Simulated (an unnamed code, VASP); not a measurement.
This is a calculation of CsI for VASP 6.6.1.

The input INCAR:

```
SYSTEM = CsI
PREC = Accurate
ENCUT = 520
EDIFF = 1E-7
ISMEAR = -1
SIGMA = 0.05
LREAL = .False.
LASPH = .True.
NELM = 60
ALGO = Normal
ISIF = 2
LWAVE = .False.
LCHARG = .False.
GGA = PE
NBANDS = 15
```

The input KPOINTS:

```
regular mesh
0
Gamma
  6 6 6
  0 0 0
```

The input POSCAR:

```
CsI
1.0
    0.0000000000      3.9816709171      3.9816709171
    3.9816709171      0.0000000000      3.9816709171
    3.9816709171      3.9816709171      0.0000000000
Cs I
1 1
Direct
    0.0000000000      0.0000000000      0.0000000000
    0.5000000000      0.5000000000      0.5000000000
```

Potentials or basis: VASP PAW PBE potentials, release 64 (Cs_sv, I).

Command:

```console
$ cat potpaw_PBE.64/Cs_sv/POTCAR potpaw_PBE.64/I/POTCAR > POTCAR
$ mpirun -np 1 vasp_std > vasp.out
```

Translate it to the unnamed code. Potentials there: unnamed-code PAW.

As run (the cutoff follows the program's own potentials):

The input input.yaml:

```yaml
crystal:
  lattice:
    - [0.0, 3.9816709171, 3.9816709171]
    - [3.9816709171, 0.0, 3.9816709171]
    - [3.9816709171, 3.9816709171, 0.0]
  atoms:
    - { symbol: Cs, position: [0.0, 0.0, 0.0] }
    - { symbol: I, position: [0.5, 0.5, 0.5] }
hamiltonian:
  xc: pbe
  pseudopotentials: { kind: paw }
kpoints:
  mp_grid: { grid: [6, 6, 6] }
scf:
  occupations: { method: fermi_dirac, width: 0.05 }
output:
  forces: true
  stress: true
  eigenvalues: true
```

Potentials or basis: unnamed-code PAW.

The run is started by

```console
$ dft run input.yaml --threads 1 --pin off --max-ram 3584MiB --backend cpu --events-out ev --progress --plain --runs-dir out
```

Both were run:

|  | VASP | unnamed code | unnamed code less VASP |
| --- | --- | --- | --- |
| gap on the k mesh at the Fermi level (eV) | 3.78 | 3.79 | +0.009 |
| least direct gap on the mesh (eV) | 3.78 | 3.79 | +0.009 |
| pressure (GPa) | -0.3 | -0.3 | -0.01 |

The two sets of potentials don't hold the same shells in valence.

Caveats: spin-orbit coupling is left out, which moves the levels of the heavy elements. A k mesh can miss the band edges.

Cost of the runs:

|  | VASP | unnamed code |
| --- | --- | --- |
| wall time | not given | 2.1 s |
| run on | 1 core | 1 thread |
| processor | Intel Xeon Platinum 8488C (Sapphire Rapids) | Intel Xeon at 2.3 GHz |
| launch command | `mpirun -np 1 vasp_std > vasp.out` | `dft run input.yaml --threads 1 --pin off --max-ram 3584MiB --backend cpu --events-out ev --progress --plain --runs-dir out` |

Each run was timed once on a host shared with other jobs, which can slow it. A run may also have computed things that aren't shown. The unnamed code was a development build.
